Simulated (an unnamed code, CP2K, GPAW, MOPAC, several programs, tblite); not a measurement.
**InF₃ (R-3c) from semi-empirical methods to plane-wave DFT**

An 8-atom cell of InF₃ started from a crystallographic database, relaxed with r2SCAN in the unnamed code, was computed with several methods. The symmetry is R-3c (No. 167, trigonal); conventional cell a = 5.297 Å, c = 14.601 Å, 14.78 Å³ an atom. In has 6 F at 2.08 Å; F has 2 In at 2.08 Å. (Simulation; spin polarisation is off.)

```xyz
8
Lattice="2.6485 1.5291 4.8670 -2.6485 1.5291 4.8670 0.0000 -3.0583 4.8670" Properties=species:S:1:pos:R:3 pbc="T T T"
In    0.0000    0.0000    0.0000
In    0.0000    0.0000    7.3005
F     0.7041    1.5291    8.5172
F    -1.6763   -0.1548    8.5172
F     0.9722   -1.3743    8.5172
F    -0.7041   -1.5291    6.0837
F     1.6763    0.1548    6.0837
F    -0.9722    1.3743    6.0837
```

Gaps and times are for a single point on this cell; volume and bulk modulus come from each method's own relaxation or energy curve at fixed shape, which is too stiff where a cell has free coordinates or axes. Times are rough, from shared hosts (Arm Neoverse N1), and each method has its own mesh and cell size. A double dagger marks a value from a curve with shape and coordinates held. PM6 (MOPAC), PM7 (MOPAC), GFN2-xTB (tblite) treat a cluster of cells at its zone centre, which samples few k points: where these miss a band edge, the gap comes out too large for that reason alone. Gaps from k meshes are read at a limited set of points (mesh, symmetry points, PBE's band edges), so each method's own least gap may be somewhat smaller. xTB and the PM methods were fitted mostly to molecules, and can miss a solid's gap by electronvolts. Minimal bases can be far off for gaps. GLLB-SC's gap includes the derivative discontinuity. d marks a direct gap, i an indirect one (no mark: not told apart), a dash a value that wasn't computed or didn't pass its checks.

```
                              method              kind  gap (eV)  own volume (Å³/atom)  bulk modulus (GPa)  atoms computed  processor time
light PBE (260 eV and a coarse mesh)  light plane-wave    4.30 i                     –                   –               8           2.6 s
                         PM6 (MOPAC)    semi-empirical      9.34                     –                   –              96               –
                         PM7 (MOPAC)    semi-empirical      9.96                     –                   –              96               –
                   GFN2-xTB (tblite)     tight binding      4.15                14.61‡                 44‡              96               –
                                 PBE         semilocal    4.33 i                 16.37                 92‡               8            20 s
                      PBE/SZV (CP2K)       small basis    3.30 i                     –                   –               8               –
                              r2SCAN         semilocal    5.13 i                 14.78                115‡               8            44 s
                     PBE/DZVP (CP2K)       small basis    4.20 i                15.71‡                 96‡               8               –
                      GLLB-SC (GPAW)   model potential      7.91                     –                   –               8               –
```

Against r2SCAN (5.13 eV) and with closed or daggered gaps left aside, the nearest gap at the points sampled is that of PBE (-0.80 eV) and the farthest that of PM7 (MOPAC) (+4.83 eV). r2SCAN is only a yardstick of convenience: semilocal gaps usually lie below measured ones, which GLLB-SC and hybrids aim to mend.

Volumes against r2SCAN's: PBE +10.8 %.

Runs without a result: GFN1-xTB (tblite) (single point).

Spin-orbit coupling is left out, which matters wherever the heavy atoms make up the band edges.
